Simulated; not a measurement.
Method: DFT PBE, scalar-relativistic, plane waves, PAW. All cells share a 420 eV cutoff and Γ-centred k meshes spaced at most about 0.3 Å⁻¹ (about 0.25 or finer for metals, 2π included). No spin polarisation.

Each guess is relaxed in cell and atoms at zero pressure, on a coarse mesh first where it starts far from rest and then on a converged one. The steps can't lower the symmetry of the start, but it can rise. Energies are static (0 K, no zero-point motion).

Two unrelaxed guesses for SnO:

A.

```yaml
crystal:
  lattice:
    - [0.00000, 2.57330, 2.57330]
    - [2.57330, 0.00000, 2.57330]
    - [2.57330, 2.57330, 0.00000]
  atoms:
    - { symbol: Sn, position: [0.75000, 0.75000, 0.75000] }
    - { symbol: O, position: [0.00000, 0.00000, 0.00000] }
```

B.

```yaml
crystal:
  lattice:
    - [3.56851, 0.00000, 0.00000]
    - [-1.78425, 3.09042, 0.00000]
    - [0.00000, 0.00000, 4.28297]
  atoms:
    - { symbol: Sn, position: [0.33333, 0.66667, 0.75000] }
    - { symbol: Sn, position: [0.66667, 0.33333, 0.25000] }
    - { symbol: O, position: [0.00000, 0.00000, 0.25000] }
    - { symbol: O, position: [0.00000, 0.00000, 0.75000] }
```

**Question.** Where do they end, and which end is lower?

**Answer.** A ends lower, by 170 meV/atom. A: F-43m at 17.0 Å³/atom → F-43m (zinc blende type) at 20.6 Å³/atom; B: P6_3/mmc at 11.8 Å³/atom → P6_3/mmc at 28.7 Å³/atom. Counting O atoms around Sn (those within 1.25 times the shortest such distance or 1.15 times the sum of covalent radii, 1.27 where that leaves under three), the end of A has Sn 4 and the end of B has Sn 3. End of A. Conventional cell: a = 5.479 Å. Around Sn lie 4 O at 2.37 Å; O has 4 Sn at 2.37 Å. End of B. Conventional cell: a = 3.900 Å, c = 8.732 Å. Sn has 3 O at 2.25 Å; around O lie 3 Sn at 2.25 Å.

Ends held by symmetry can be saddle points. Neither end is the lowest form computed: that has the litharge type, space group P4/nmm (No. 129), is reached from a cell as deposited in COD and lies 0.46 eV/atom below the better end. Weakly bound directions are ill-defined at this level, which has no dispersion term (P6_3/mmc), and this can change margins and order among such cells. Some candidate types were left out of the draw beforehand, so a known form may be missing.
